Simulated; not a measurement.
**Sn2Pt: the effect of target pressure**

The system is Sn2Pt.

```
Pt Sn
1.0
     0.00000    3.21250    3.21250
     3.21250    0.00000    3.21250
     3.21250    3.21250    0.00000
Pt Sn
1 2
Direct
  0.00000 0.00000 0.00000
  0.75000 0.75000 0.75000
  0.25000 0.25000 0.25000
```

Alike in all runs:

```yaml
Program: an electronic-structure code
Task: relaxation of cell and atoms
Functional: PBEsol
Potentials_or_basis: built-in PAW
Cutoff: "420 eV (not typed: the program's choice for these potentials)"
k_mesh: 7 × 7 × 7
Occupations: fermi-dirac, width 0.05 eV
Spin: no spin polarisation
```

Each run relaxes the cell or the atoms first.

```csv
target pressure,relaxed volume (Å³/atom)
0 GPa,22.43
2 GPa,?
5 GPa,21.53
10 GPa,20.80
20 GPa,19.64
30 GPa,18.76
```

Question: What does the run with target pressure 2 GPa give?

Answer: Relaxed volume 22.05 Å³/atom.

Worked out: In Murnaghan's law V^(-B') rises as a straight line in P. The other rows fit best with B' = 4.2, V0 = 22.43 Å³/atom and B0 = 113 GPa, which gives 22.05 Å³/atom at 2 GPa, against the run's 22.05.

Caveats: the plane-wave basis is chosen anew once the cell has moved, so the energies of steps on either side of that aren't comparable; the PAW data sets come from PBE, with cores solved anew for the run's functional, which leaves a small shift of forces and pressure; the volume moved by over 15 % (some runs).

Time and hardware: 6 timed runs behind this (PBEsol cell relaxation; inputs of 3 atoms) needed 2.9 to 3.8 s of wall time each (median 3.4 s), on 2 threads of Intel Xeon 6975P-C (Granite Rapids). Launch command: `dft run input.yaml --threads 2 --pin off --max-ram 5632MiB --backend cpu --events-out ev --progress --plain --runs-dir out`. The hosts were shared, so the times are rough. The program was a development build.
